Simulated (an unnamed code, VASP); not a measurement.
Two plane-wave programs on InP

```
In P
1.0
     4.14869    0.00000    0.00000
    -2.07434    3.59287    0.00000
     0.00000    0.00000    6.81099
In P
2 2
Cartesian
  2.0743 1.1976 3.4070
  0.0000 2.3952 0.0015
  2.0743 1.1976 5.9581
  0.0000 2.3952 2.5526
```

Measurements of this composition are mostly on another form, of space group No. 216.

Alike in both runs: functional PBEsol; k mesh 12 × 12 × 6; occupations gaussian, width 0.02 eV; no spin polarisation.

The unnamed code relaxed the structure, and its values are those at the end. VASP's run is a single point on that final structure, the one shown.

```csv
,VASP,unnamed code
version,VASP 6.6.1,unnamed code
potentials or method,"VASP PAW PBE potentials, release 64 (In_d, P)","scalar-relativistic, plane waves, PAW"
plane-wave cutoff (eV),520,420
valence electrons in the cell,36,36
```

```csv
,VASP,unnamed code,unnamed code less VASP
gap on the k mesh at the Fermi level (eV),0.63,0.63,+0.002
least direct gap on the mesh (eV),0.63,0.63,+0.002
pressure (GPa),-0.1,0.0,+0.14
```

Caveats: the PAW data sets were made with another functional, which shifts forces and pressure a little (VASP); spin-orbit coupling is left out, which moves the levels of the heavy elements. Expect the measured gap to be larger: semilocal functionals such as PBEsol lack the derivative discontinuity.

Time and hardware:

- unnamed code: 72 s of wall time on 1 thread of an Arm Neoverse V1, started by `dft run input.yaml --threads 1 --pin off --max-ram 2048MiB --backend cpu --events-out ev --progress --plain --runs-dir out`.

Each time is that of a single run on a host shared with other jobs, which can slow it. The unnamed code's time covers its whole relaxation, of 4 steps. The unnamed code was a development build. These times show the scale of the cost.
